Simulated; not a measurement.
(101) slab cut from the bulk of MoP, 15 Å of vacuum:

```
CELL_PARAMETERS angstrom
3.24104 0.00000 0.00000
-1.62052 4.25297 0.00000
0.00000 0.00000 27.30104
ATOMIC_POSITIONS crystal
Mo 0.71778 0.43556 0.27471
P 0.14926 0.29852 0.33908
Mo 0.43556 0.87112 0.35196
P 0.86704 0.73408 0.41632
Mo 0.15334 0.30668 0.42920
P 0.58482 0.16964 0.49356
Mo 0.87112 0.74223 0.50644
P 0.30260 0.60520 0.57080
Mo 0.58890 0.17779 0.58368
P 0.02038 0.04076 0.64804
Mo 0.30668 0.61335 0.66092
P 0.73816 0.47632 0.72529
```

The calculation used an electronic-structure code, DFT PBE, scalar-relativistic, plane waves, PAW. Settings: cutoff 420 eV, Γ-centred mesh 11×8×1 on the computed 12-atom cell, Gaussian smearing of 0.10 eV; no spin polarisation. The cell repeats along c with a dipole correction in the vacuum.

This base run converges in 9 iterations with a largest force of 2.605 eV/Å and a work function of 5.72 eV on the top face.

One setting at a time is then changed, some of them on purpose to poor values; changes count from the base run, energies are extrapolated to zero smearing, γ keeps the base's bulk energy, atoms stay where they are, and risky runs are capped at 50 to 100 iterations.

(1) What does each change do? at most 2 SCF iterations; isolated along c; the slab thickened to 14 atoms (same faces, atoms at the bulk's places).

Results:

(1)
```json
{"change": "at most 2 SCF iterations", "outcome": "not converged", "SCF iterations": "2", "ΔE (meV/atom)": "", "Δγ (J/m²)": "", "Δφ top (eV)": "", "largest force (eV/Å)": "", "largest change of a force (eV/Å)": ""}
{"change": "isolated along c", "outcome": "converged with warnings", "SCF iterations": "10", "ΔE (meV/atom)": "0.0", "Δγ (J/m²)": "0.000", "Δφ top (eV)": "0.00", "largest force (eV/Å)": "2.605", "largest change of a force (eV/Å)": "0.000"}
{"change": "the slab thickened to 14 atoms (same faces, atoms at the bulk's places)", "outcome": "converged with warnings", "SCF iterations": "10", "ΔE (meV/atom)": "-79.0", "Δγ (J/m²)": "-0.003", "Δφ top (eV)": "0.00", "largest force (eV/Å)": "2.611", "largest change of a force (eV/Å)": ""}
```

Cost: 4 runs of about 6 core-minutes in all, on Intel Xeon 6975P-C (Granite Rapids) (shared hosts).